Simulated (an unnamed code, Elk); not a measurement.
Si: computed DOS

```xyz
2
Lattice="-2.2510 2.3685 1.2750 2.2510 -2.3685 1.2750 2.2510 2.3685 -1.2750" Properties=species:S:1:pos:R:3 pbc="T T T"
Si    0.0000    1.1843    1.4204
Si    2.2510    1.1843   -0.1453
```

The geometry is COD entry 9011656, unchecked; take it as a test cell.

The calculation used DFT, PBE, all-electron APW+lo, Dirac cores, scalar-relativistic bands in Elk 11.2.3 with local patches.

Sampling and basis: a Γ-centred 15×15×15 k mesh, Fermi–Dirac smearing of 0.0544 eV, R·Kmax = 8 on the mean sphere radius, lmax = 10, no spin polarisation; local orbitals for empty d or f shells were added to the species files; the unnamed code's LAPW agrees with Elk's plain run of this crystal in finding no gap (where the two part, Elk's levels and gaps are left out).

Problem. Which of the resolved shells contributes most within 0.3 eV of the Fermi level?

Solution. Si p, with 33 % of all states there; Si s follows with 11 %.

Problem. Tabulate the density of states.

Solution. States per eV and cell, averaged over 0.6 eV, from -12.5 to 6.4 eV, with energies (bin centres) from the Fermi level; empty bins are left out. The partial columns, the largest 3 alone, are parts inside the muffin-tin spheres by angular momentum, or the part between the spheres (interstitial), summed over atoms of an element.
```
E (eV)  total  interstitial  Si p  Si s
 -12.3   0.32          0.17  0.02  0.13
 -11.7   0.36          0.19  0.03  0.14
 -11.1   0.38          0.20  0.04  0.14
 -10.5   0.42          0.22  0.05  0.15
 -10.0   0.45          0.23  0.06  0.16
  -9.4   0.50          0.25  0.07  0.17
  -8.8   0.55          0.28  0.08  0.19
  -8.2   0.59          0.29  0.09  0.20
  -7.6   0.49          0.24  0.08  0.16
  -7.1   0.47          0.23  0.09  0.13
  -6.5   0.63          0.32  0.14  0.15
  -5.9   0.58          0.30  0.15  0.12
  -5.3   0.65          0.34  0.18  0.11
  -4.8   0.70          0.36  0.20  0.11
  -4.2   0.72          0.37  0.22  0.10
  -3.6   0.76          0.39  0.25  0.09
  -3.0   0.84          0.42  0.30  0.08
  -2.4   0.97          0.48  0.36  0.07
  -1.9   0.90          0.44  0.35  0.06
  -1.3   0.67          0.33  0.26  0.04
  -0.7   0.61          0.29  0.21  0.06
  -0.1   0.68          0.32  0.22  0.07
   0.5   0.70          0.33  0.22  0.07
   1.0   0.71          0.35  0.22  0.06
   1.6   0.74          0.38  0.20  0.06
   2.2   0.78          0.40  0.20  0.06
   2.8   0.86          0.44  0.20  0.09
   3.3   0.90          0.46  0.21  0.09
   3.9   0.87          0.43  0.21  0.09
   4.5   0.95          0.46  0.24  0.10
   5.1   1.02          0.50  0.26  0.09
   5.7   0.92          0.45  0.24  0.08
   6.2   0.99          0.46  0.28  0.09
```

Wall-clock times with 2 atoms in the input: unnamed code, 54 s on one thread (processor not recorded). Some hosts were shared, and the unnamed code was a development build.
